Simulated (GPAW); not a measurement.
The system is SbAs.

```xyz
2
Lattice="2.0327 1.1736 3.7166 -2.0327 1.1736 3.7166 0.0000 -2.3472 3.7166" Properties=species:S:1:pos:R:3 pbc="T T T"
Sb    0.0000    0.0000    8.5954
As    0.0000    0.0000    2.5544
```

The cell is a database's computed one.

Base run:

```yaml
Program: GPAW 26.7.0
Functional: PBEsol
Potentials_or_basis: PAW data sets generated in the run's folder for this functional
Cutoff: 600 eV
Basis: pw
k_mesh: 8 × 8 × 8
Occupations: fermi-dirac, width 0.05 eV
Spin: no spin polarisation
```

Its results: pressure -1.9 GPa; largest force 0.099 eV/Å.

Task: After a change of settings the same cell gave: pressure 5.3 GPa; largest force 0.153 eV/Å. Which change was it?
A. functional from PBEsol to LDA; potentials or basis from PAW data sets generated in the run's folder for this functional to the program's PAW data sets (release 1.2.1) made for this functional
B. k mesh from 8 × 8 × 8 to 6 × 6 × 6; spin from no spin polarisation to spin-orbit coupling, no magnetisation
C. functional from PBEsol to r2SCAN; potentials or basis from PAW data sets generated in the run's folder for this functional to GPAW PAW data sets (gpaw-data 1.2.1)
D. functional from PBEsol to BLYP

Result: D.

BLYP binds less tightly than PBEsol, so the same cell stands under more pressure.

Not every run made on this cell is shown here.

Wall-clock times with 2 atoms in the input: PBEsol single point, 51 s; PBEsol band structure, 63 s; BLYP band structure, 81 s; LDA band structure, 85 s; r2SCAN band structure, 3.8 min. They ran on one thread of various Arm Neoverse and Intel Xeon processors. This isn't a like-for-like benchmark. The hosts were shared with other jobs.
